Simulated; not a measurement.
Input and command of a calculation (plane waves; scalar-relativistic PAW potentials unless the input names others):

```yaml
crystal:
  lattice:
    - [3.7470998579, 0.0, 0.0]
    - [0.0, 3.7470998579, 0.0]
    - [0.0, 0.0, 3.0196027057]
  atoms:
    - { symbol: Ca, position: [0.0, 0.0, 0.4337661211] }
    - { symbol: F, position: [0.0, 0.5, 0.0] }
    - { symbol: F, position: [0.5, 0.0, 0.0] }
basis:
  ecutwfc: 420
kpoints:
  mp_grid: { grid: [6, 6, 8] }
hamiltonian:
  xc: pbe
scf:
  max_iter: 80
output:
  forces: true
  eigenvalues: true
  stress: true
```

```bash
dft run input.yaml --threads 1 --pin off --max-ram 2560MiB --backend cpu --events-out ev --progress --plain --runs-dir out
```

Q: Will this input run?

A: The program refuses it, because of no occupation method (scf.occupations: {"method": "gaussian", "width": 0.05} → not typed). With the sound run's settings it is accepted.

Abridged log:
```
Error: YAML parse error: `scf.occupations.method` is required: fixed only where the cell keeps a band gap throughout the run, explicit beside scf.occupations.values (under evaluate: without them), else a smearing such as fermi_dirac (scf.occupations.width is optional; its entry in the input reference gives the default)
```